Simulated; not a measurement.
**CsH: checking dH/dP = V**

Computed with an electronic-structure code, DFT PBEsol, scalar-relativistic, plane waves, PAW. (420 eV cutoff, 8×8×8 k-mesh, Gaussian smearing of 0.02 eV, no spin polarisation)

Starting point, cell and atoms relaxed:

```
Cs H
1.0
     3.72468    0.00000    0.00000
     0.00000    3.72468    0.00000
     0.00000    0.00000    3.72468
Cs H
1 1
Direct
  0.00000 0.00000 0.00000
  0.50000 0.50000 0.50000
```

Cell and atoms were relaxed at each target pressure within the start's symmetry (Pm-3m), at zero temperature; other phases can be more stable under pressure. H = E + PV with P the target; E is the free energy at the smearing used, whose derivative the pressure is, per atom and counted from zero pressure. The mesh named is that at zero pressure; some other pressures ran on another.

Spin-orbit coupling is left out, which matters for the bands and energies of heavy elements.

```csv
P (GPa),V (Å³/atom),E − E0 (meV),H − H0 (meV)
0,25.837,0.0,0.0
3,22.360,28.2,446.9
8,19.558,119.3,1095.8
15,17.429,267.7,1899.4
30,15.009,594.4,3404.7
60,12.652,1229.4,5967.5
```

Thermodynamics gives dH/dP = V along a relaxed path. Integrate V over P by the trapezoid rule and compare with the computed enthalpies.

With 1 eV/Å³ = 160.22 GPa, each step adds the mean volume times ΔP / 160.22:
```csv
P (GPa),∫V dP (meV),H − H0 (meV),difference (meV)
3,451.2,446.9,4.3
8,1105.3,1095.8,9.5
15,1913.3,1899.4,13.9
30,3431.7,3404.7,27.0
60,6021.4,5967.5,53.8
```

V(P) curves upward, so the trapezoid rule runs high; integrating a smooth curve through the same points puts that excess at about 53.6 meV at 60 GPa, against the 53.8 meV found.

At 60 GPa, how much of the enthalpy change is stored energy and how much is the PV term?

E rises by 1229 meV/atom and PV is 60 × 12.652 / 160.22 = 4738 meV/atom, so PV makes 79 % of ΔH. So between rival structures at high pressure a small difference in volume can outweigh the difference in energy: 1 % of this volume is worth 47.4 meV/atom at this pressure.

What bulk modulus do the lowest pressures give?

From the pressures that the runs reached, 0.00 GPa (25.837 Å³) and 2.99 GPa (22.360 Å³), B = −ΔP/Δln V = 2.99 / 0.1445 = 21 GPa, a mean over that range. Where layers or molecules are held by dispersion forces, this functional describes the zero-pressure volume and B poorly.

The gap is 2.542 eV at 0.00 GPa and 2.323 eV at 2.99 GPa. What pressure coefficient and volume deformation potential follow?

dE_g/dP = -73.3 meV/GPa, and a_V = dE_g/d ln V = −B dE_g/dP = 1.52 eV. A gap that closes or barely moves under pressure is usual where the conduction edge lies away from the zone centre, has d character, or where the bands broaden faster than they shift. If the edges move to other points of the zone within the range, this is a mean of two slopes. Gaps are Kohn–Sham gaps over the whole zone.

This CsCl-type form isn't the usual stable structure of the compound.

Timing: 11 of the runs behind this (inputs of 2 atoms) took 1.6 to 8.4 s of wall time each (median 3.7 s), on one thread (processor not recorded). Among them: PBEsol cell relaxation, 8.4 s. The program was a development build.
